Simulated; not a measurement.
## W2N3 (Cm) under several functionals

Plane-wave DFT with scalar-relativistic PAW potentials. The same structure was relaxed (cell and atoms, symmetry kept) in separate runs at each level. Whether it is the stable form of this composition wasn't checked. No spin polarisation.

**Question.** How do the levels PBE, PBEsol, r2SCAN compare?

**Answer.**
| level | cutoff (eV) | k mesh | V (Å³/atom) | a (Å) | b (Å) | c (Å) | β (°) | B0 (GPa) |
| --- | --- | --- | --- | --- | --- | --- | --- | --- |
| PBEsol | 420 | 8×8×8 | 10.757 | 4.978 | 8.566 | 5.315 | 108.340 | 282 |
| r2SCAN | 500 | 8×8×8 | 10.871 | 4.991 | 8.591 | 5.342 | 108.334 | – |
| PBE | 420 | 8×8×8 | 11.049 | 5.021 | 8.642 | 5.366 | 108.346 | – |

The usual order of volumes, PBEsol < PBE, holds here (10.757, 11.049 Å³/atom). As a rule PBEsol, built on the gradient expansion of slowly varying densities, lies between LDA and PBE; PBE's stronger gradient term for exchange weakens bonds. r2SCAN lies 1.6 % under PBE in volume.

Spin–orbit coupling is left out, which can shift energies with elements as heavy as these.

Timing: 7 of the runs behind this (inputs of 10 atoms) needed 3.5 to 9.6 min of wall time each (median 3.8 min), on 2 threads of Arm Neoverse V1 or Arm Neoverse V2. The hosts were shared with other jobs. The program was a development build.
